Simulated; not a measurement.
BiPd: stiffness from a series of strains

```
CELL_PARAMETERS angstrom
4.23000 0.00000 0.00000
-2.11500 3.66329 0.00000
0.00000 0.00000 5.69000
ATOMIC_POSITIONS crystal
Bi 0.33333 0.66667 0.25000
Bi 0.66667 0.33333 0.75000
Pd 0.00000 0.00000 0.00000
Pd 0.00000 0.00000 0.50000
```

Atom numbers follow the list: Bi1, Bi2, Pd3, Pd4.

The cell is COD entry 9004224, as deposited and not checked against the literature; nothing was relaxed.

Spin polarisation is left out, and whether a magnetic state lies lower isn't shown here.

No spin–orbit coupling, which matters for the heavy atoms here.

Computed with an electronic-structure code, DFT, PBEsol, all-electron LAPW, scalar-relativistic.

The runs use a Γ-centred 9×9×6 k mesh, Fermi–Dirac smearing of 0.03 eV, basis error target 0.5 meV/atom, no spin polarisation.

The strain is applied along the Cartesian axes of the cell as listed (γ is the engineering shear, twice εxy = εyz = εzx). Fractional coordinates are held (clamped ions).

σ is the change of stress from the unstrained cell, whose pressure is 0.20 GPa (positive in compression); in σ tension is positive, so slopes are stress–strain coefficients at that pressure. In a metal the k mesh adds noise.

Only quantities that a quadratic follows smoothly over the whole series are listed; rougher ones are left out.

```tsv
γ	σxy (GPa)	σyz (GPa)
-0.0200	-0.72	-0.89
0.0000	0.00	0.00
0.0100	0.30	0.40
0.0200	0.61	0.78
```

**Question.** Fit the series and read off the stiffness at zero strain.

**Answer.** Least-squares fits y = p0 + p1 x + p2 x² to the rows give σxy (GPa): p1 = 33.1, p2 = -120; σyz (GPa): p1 = 41.7, p2 = -130.

**Question.** One run, at γ = -0.0100, is withheld. Predict its row.

**Answer.** The fits give -0.35, -0.43; the run gave -0.33, -0.43.

Time and hardware: 5 timed runs behind this (inputs of 4 atoms) needed 3.7 to 4 min of wall time each (median 3.7 min), on one thread of Arm Neoverse V2 or Intel Xeon 6975P-C (Granite Rapids). Launch command: `dft run input.yaml --threads 1 --pin off --max-ram 4096MiB --backend cpu --events-out ev --progress --plain --runs-dir out`. The hosts were shared, so the times are rough. The program was a development build.
